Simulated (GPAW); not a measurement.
Write an ASE script for GPAW 26.7.0 that does the following.

| Quantity | Value |
| --- | --- |
| Task | relaxation of cell and atoms |
| Functional | revTPSS |
| Dispersion | D3(BJ) |
| Potentials or basis | GPAW PAW data sets (gpaw-data 1.2.1) |
| Cutoff | 800 eV |
| Basis | pw |
| k mesh | 6 × 6 × 3 |
| Occupations | fermi-dirac, width 0.05 eV |
| Spin | no spin polarisation |
| Target pressure | 5 GPa |
| Eigensolver | davidson |
| Maxiter | 150 |
| Optimizer | BFGS |
| Fmax | 0.05 eV/Å |
| Max steps | 60 |
| Target pressure | 5 GPa |

The structure of ZnO (zincite) lies in ZnO.xyz:

```xyz
4
Lattice="3.2493080000 0.0000000000 0.0000000000 -1.6246540000 2.8139832727 0.0000000000 0.0000000000 0.0000000000 5.2057090000" Properties=species:S:1:pos:R:3 pbc="T T T"
Zn     1.6246540002      0.9379944241      0.0000000000
Zn    -0.0000000002      1.8759888486      2.6028545000
O     -0.0000000002      1.8759888486      4.5758702681
O      1.6246540002      0.9379944241      1.9730157681
```

These files were run (other wordings do the same):

run.py

```python
from ase.calculators.mixing import SumCalculator
from ase.filters import FrechetCellFilter
from ase.io import read, write
from ase.optimize import BFGS
from ase.units import GPa
from dftd3.ase import DFTD3
from gpaw import GPAW, PW

atoms = read('ZnO.xyz')

calc = GPAW(mode=PW(800),
            xc='MGGA_X_REVTPSS+MGGA_C_REVTPSS',
            kpts={'size': (6, 6, 3), 'gamma': True},
            occupations={'name': 'fermi-dirac', 'width': 0.05},
            nbands=31,
            convergence={'density': 1e-05, 'energy': 1e-05},
            eigensolver='davidson',
            maxiter=150,
            txt='gpaw.txt')
atoms.calc = SumCalculator([calc, DFTD3(method='revtpss', damping='d3bj')])
opt = BFGS(FrechetCellFilter(atoms, scalar_pressure=5 * GPa), trajectory='relax.traj', logfile='-')
done = opt.run(fmax=0.05, steps=60)
calc.write('gs.gpw')
write('result.traj', atoms)
print('Converged:', done)
print('Cell:', atoms.cell.cellpar().round(4))
print('Volume:', round(atoms.get_volume(), 4))
print(atoms.get_scaled_positions().round(5))
```

Potentials or basis: GPAW PAW data sets (gpaw-data 1.2.1), pw.

Command:

```bash
$ OMP_NUM_THREADS=1 python run.py
```

It gave:

| Quantity | Value |
| --- | --- |
| Relaxed volume | 11.44 Å³/atom |
| Relaxed cell | a = 3.205 Å, b = 3.205 Å, c = 5.143 Å, α = 90.00°, β = 90.00°, γ = 120.00° |
| Space group after relaxing (to 0.05 Å) | P6_3mc (No. 186) |
| Energy change on relaxing (the enthalpy is what falls) | +4.7 meV/atom |
| Ionic steps | 5 |
| Pressure after relaxing | 4.8 GPa |
| Largest force after relaxing | 0.009 eV/Å |
| Band gap on the k mesh | 0.61 eV, direct |
| Dispersion energy per atom | -0.282 eV |

Caveat: the k mesh is coarse; the real-space grid changes only in steps as the cell moves; the PAW data sets were made with another functional, which shifts forces and pressure a little.

Wall time 7.3 min on 1 thread of Arm Neoverse V2, on a shared host, peak memory 0.63 GiB.
